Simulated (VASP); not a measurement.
Wanted: the native input for a VASP 6.6.1 run.

```yaml
Task: single point
Functional: PBEsol
Potentials_or_basis: VASP PAW PBE potentials, release 64 (Mg, Sb)
Cutoff: 520 eV
k_mesh: 14 × 14 × 14
Occupations: gaussian, width 0.15 eV
Spin: no spin polarisation
Dipole_correction: no
Further_INCAR_settings: ALGO = Fast; EDIFF = 1e-07; NBANDS = 10
```

The structure of MgSb lies in POSCAR:

```
MgSb
1.0
    0.0000000000      2.7378059200      3.2139460800
    2.7378059200      0.0000000000      3.2139460800
    2.7378059200      2.7378059200      0.0000000000
Mg Sb
1 1
Direct
    0.0000000000      0.0000000000      0.0000000000
    0.5000000000      0.5000000000      0.5000000000
```

The cell comes from a database or a generator and needn't be the stable form of this composition.

The cell isn't the ideal one: strain -0.080 along x and y, +0.080 along z, atoms carried along.

The input as run:

INCAR

```
ALGO = Fast ; EDIFF = 1E-7
ENCUT = 520 ; GGA = PS
ISIF = 2 ; ISMEAR = 0
LASPH = T ; LCHARG = T
LELF = T ; LREAL = F
LVHAR = T ; LWAVE = F
NBANDS = 10 ; NELM = 100
PREC = Accurate ; SIGMA = 0.15
```

KPOINTS

```
k-points
0
Gamma
  14 14 14
```

Potentials or basis: VASP PAW PBE potentials, release 64 (Mg, Sb).

Command:

```console
$ cat potpaw_PBE.64/Mg/POTCAR potpaw_PBE.64/Sb/POTCAR > POTCAR
$ mpirun -np 1 vasp_std > vasp.out
```

It gave:

```json
{
 "Pressure": "5.7 GPa",
 "Band gap on the k mesh": "none (metal or under the smearing width)"
}
```

Caveat: the PAW data sets were made with another functional, which shifts forces and pressure a little.

Wall time 57 s on 1 thread of Intel(R) Xeon(R) 6975P-C (Granite Rapids), on a shared host, peak memory 0.28 GiB.
